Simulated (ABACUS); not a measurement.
CuPd (Skaergaardite) in ABACUS: the effect of basis

Crystal: CuPd (Skaergaardite).

```xyz
2
Lattice="2.9880 0.0000 0.0000 0.0000 2.9880 0.0000 0.0000 0.0000 2.9880" Properties=species:S:1:pos:R:3 pbc="T T T"
Pd    1.4940    1.4940    1.4940
Cu    0.0000    0.0000    0.0000
```

Alike in all runs:

```yaml
Program: ABACUS 3.10.1
Task: single point
Functional: PBE
Potentials_or_basis: PseudoDojo NC SR 0.4.1 PBE standard
k_mesh: 6 × 6 × 6
Occupations: fermi-dirac, width 0.05 eV
Spin: no spin polarisation
```

```csv
basis,cutoff,pressure (GPa)
DZP,1361 eV,?
TZDP,1361 eV,4.7
pw,1252 eV,4.7
```

**Question.** What does the run with basis DZP give?

**Answer.** Pressure 4.1 GPa.

Caveats: this set's palladium file may shift the pressure by some GPa; the atomic orbitals were generated for these runs and aren't a published set (some runs); the basis of atomic orbitals isn't converged, which shifts pressures, moduli and gaps (some runs).

Cost: 3 timed runs behind this (PBE single point; inputs of 2 atoms) took 6.5 to 9 s of wall time each, on 4 MPI ranks of Intel Xeon Platinum 8488C (Sapphire Rapids). The hosts were shared with other jobs.
